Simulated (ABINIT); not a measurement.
Here is an ABINIT 10.8.3 (patched build) calculation.

run.abi

```
# Pseudopotentials
pp_dirpath "./"
pseudos "Ta.GGA_PBE-JTH.xml, C.GGA_PBE-JTH.xml"

# Structure
acell 3*1.0 Angstrom
rprim
     3.1059000000     0.0000000000     0.0000000000
    -1.5529500000     2.6897883016     0.0000000000
     0.0000000000     0.0000000000     4.9464000000
ntypat 2
znucl 73 6
natom 3
typat 1 1 2
xred
     0.6666666667     0.3333333333     0.7479900000
     0.3333333333     0.6666666667     0.2520100000
     0.0000000000     0.0000000000     0.0000000000

# Plane-wave basis
ecut 19.0
pawecutdg 38.0
pawxcdev 0

# k points
kptopt 1
ngkpt 8 8 5
nshiftk 1
shiftk 0.0 0.0 0.0

# Exchange and correlation
ixc -116133

# Bands and occupations
nband 19
occopt 3
tsmear 0.05 eV

# SCF cycle
nstep 100
tolvrs 1.0e-9

# Output
iomode 3
prtwf 0
prteig 0
prtebands 0
enunit 1
prtden 1
prtvha 1
prtvclmb 1
prtpot 1
```

Potentials or basis: JTH PAW PBE v2.0.

Launch:

```bash
$ abinit run.abi > log 2>&1
```

Predict the band gap on the k mesh.

none (metal or under the smearing width).

Predict the largest force.

0.098 eV/Å.

Estimate the pressure.

-2.9 GPa.

Stress tensor (GPa, compression positive):
```
-2.64  0.00  0.00
 0.00 -2.64  0.00
 0.00  0.00 -3.43
```

Caveat: the PAW data sets were made with another functional, which shifts forces and pressure a little. The run has no spin-orbit coupling, so splittings on Ta are missing.

Timing: the PBEsol single point behind this (3 atoms in its input) needed 70 s on one thread of Intel Xeon Platinum 8259CL (Skylake/Cascade Lake). The host was shared with other jobs.
